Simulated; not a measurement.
## How much do the gradients of HfI4 depend on the method?

Cell: a computed structure from the Materials Project (it need not be an observed phase), ions relaxed with PBE at fixed cell.

```cif
data_HfI4
_symmetry_space_group_name_H-M 'C2/c'
_symmetry_Int_Tables_number 15
_cell_length_a 12.1837
_cell_length_b 12.1484
_cell_length_c 13.0725
_cell_angle_alpha 90.000
_cell_angle_beta 116.057
_cell_angle_gamma 90.000
loop_
_atom_site_label
_atom_site_type_symbol
_atom_site_symmetry_multiplicity
_atom_site_Wyckoff_symbol
_atom_site_fract_x
_atom_site_fract_y
_atom_site_fract_z
Hf Hf 8 f 0.5761 0.3636 0.6247
I5 I 8 f 0.5604 0.3874 0.1175
I6 I 8 f 0.8327 0.1153 0.1329
I8 I 8 f 0.3039 0.1213 0.1384
I11 I 8 f 0.4487 0.8580 0.3888
```

One atom of each set is listed; the run and its k-mesh use a cell of 20 atoms with edges of 8.60, 8.60, 13.07 Å.

First run. Level of theory: DFT, PBE, plane waves and PAW, scalar-relativistic, 420 eV cutoff, Γ-centred 4×4×3 k-points, Fermi–Dirac smearing 0.01 eV.

| site | V_zz (10²¹ V/m²) | η |
| --- | --- | --- |
| Hf | -6.66 | 0.53 |
| I5 | -26.8 | 0.48 |
| I6 | -26.5 | 0.48 |
| I8 | 18.71 | 0.51 |
| I11 | 18.29 | 0.45 |

Second run. The same atoms and settings, except that the functional is r2SCAN and the cutoff is 500 eV.

Question: Given the first result, estimate the second.

Answer: 

```
site   V_zz     η  change of V_zz
  Hf  -6.57  0.53           +0.09
  I5  -26.9  0.49           -0.07
  I6  -26.7  0.49           -0.14
  I8   20.0  0.44           +1.33
 I11  19.65  0.39           +1.36
```

The largest change of V_zz is on I11, from 18.29 to 19.65. In per cent, |V_zz| changes by -1 on Hf, 0 to +7 on I (all sites that start above 0.5).

Without spin–orbit coupling the gradients at and beside Hf and I can be off by some per cent, at some sites by more.
For the second run: With these PAW files V_zz is typically within 2 to 3 % of all-electron values, but misses above 10 % occur on I.

Timing: of two timed runs behind this (inputs of 20 atoms), the shorter needed 6.4 min of wall time and the longer 8.7 min, on 4 threads of Arm Neoverse N1. Launch command: `dft run input.yaml --threads 4 --pin off --max-ram 8192MiB --backend cpu --events-out ev --progress --plain --runs-dir out`. The hosts were shared with other jobs. The program was a development build.
